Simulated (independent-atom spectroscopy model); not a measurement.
Line intensities are computed for a thin foil, without absorption or detector efficiency. Only a fixed set of main lines is modelled (Kα, Kβ; from Sc Lℓ, Lη, Lα, Lβ1-4,6,15, Lγ1-3; from Gd Mα and Mβ, which are rough), and Siegbahn partners within 80 eV are merged at their weighted mean. Lines under 0.5 % are left out. Conditions: 200 keV beam, spectrum up to 20 keV.

**Question.** Every element of the compound shows at least one peak. Which elements are present, and in what ratio?

| energy (keV) | relative intensity |
| --- | --- |
| 1.482 | 4.1 |
| 1.542 | 1.5 |
| 1.694 | 100.0 |
| 1.752 | 42.9 |
| 1.775 | 0.55 |
| 1.823 | 5.9 |
| 2.051 | 0.66 |
| 3.188 | 1.3 |
| 3.604 | 33.8 |
| 3.844 | 14.8 |
| 3.915 | 5.7 |
| 4.101 | 4.3 |
| 4.349 | 1.9 |
| 4.600 | 1.2 |
| 13.375 | 61.9 |
| 14.958 | 9.6 |
| 15.185 | 1.1 |

In this model the signal per atom, relative to the largest, is 0.986 for the peak at 1.694, 1.00 for the peak at 3.604.

**Answer.** Rb₃Sb. Assignments: 1.482 Rb Lℓ, 1.542 Rb Lη, 1.694 Rb Lα1,2, 1.752 Rb Lβ1, 1.775 Rb Lβ6, 1.823 Rb Lβ3,4, 2.051 Rb Lγ2,3, 3.188 Sb Lℓ, 3.604 Sb Lα1,2, 3.844 Sb Lβ1, 3.915 Sb Lβ3,4, 4.101 Sb Lβ2,15, 4.349 Sb Lγ1, 4.600 Sb Lγ2,3, 13.375 Rb Kα1,2, 14.958 Rb Kβ1,3, 15.185 Rb Kβ2. Intensity over signal per atom gives Rb 100.0/0.986 ≈ 100, Sb 33.8/1.00 ≈ 34, in the ratio 3 : 1.
